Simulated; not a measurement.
ThPb3:

```
CELL_PARAMETERS angstrom
4.85500 0.00000 0.00000
0.00000 4.85500 0.00000
0.00000 0.00000 4.85500
ATOMIC_POSITIONS crystal
Th 0.00000 0.00000 0.00000
Pb 0.50000 0.50000 0.00000
Pb 0.50000 0.00000 0.50000
Pb 0.00000 0.50000 0.50000
```

* Program: an electronic-structure code
* Task: single point
* Functional: PBE
* Potentials or basis: built-in PAW
* Cutoff: 420 eV (not typed: the program's choice for these potentials)
* k mesh: 6 × 6 × 6
* Occupations: fermi-dirac, width 0.05 eV
* Spin: no spin polarisation

On this cell: pressure 2.6 GPa; largest force zero by symmetry; band gap on the k mesh none (metal or under the smearing width).

The same run follows on a disturbed copy (atoms moved at random, drawn with an rms of 0.05 Å):

```xyz
4
Lattice="4.8550 0.0000 0.0000 0.0000 4.8550 0.0000 0.0000 0.0000 4.8550" Properties=species:S:1:pos:R:3 pbc="T T T"
Th   -0.0014   -0.0469   -0.0042
Pb    2.4026    2.4078   -0.0243
Pb    2.4411   -0.0068    2.4635
Pb    0.0176    2.3996    2.4360
```

**Question.** What does the disturbed cell give?

**Answer.** The energy (extrapolated to zero smearing) moves by +2.8 meV/atom; pressure 2.6 GPa; largest force 0.230 eV/Å; band gap on the k mesh none (metal or under the smearing width).

Forces on the atoms (eV/Å):
```
Th  -0.023  0.137  0.151
Pb   0.141 -0.057  0.158
Pb  -0.039 -0.061 -0.218
Pb  -0.080 -0.019 -0.090
```

Caveats: spin-orbit coupling is left out, which moves the levels of the heavy elements.

Run times: of two timed runs behind this (PBE single point; inputs of 4 atoms), the shorter took 3.3 s of wall time and the longer 21 s, on 2 threads of Arm Neoverse V1. Launch command: `dft run input.yaml --threads 2 --pin off --max-ram 5120MiB --backend cpu --events-out ev --progress --plain --runs-dir out`. The hosts were shared with other jobs. The program was a development build.
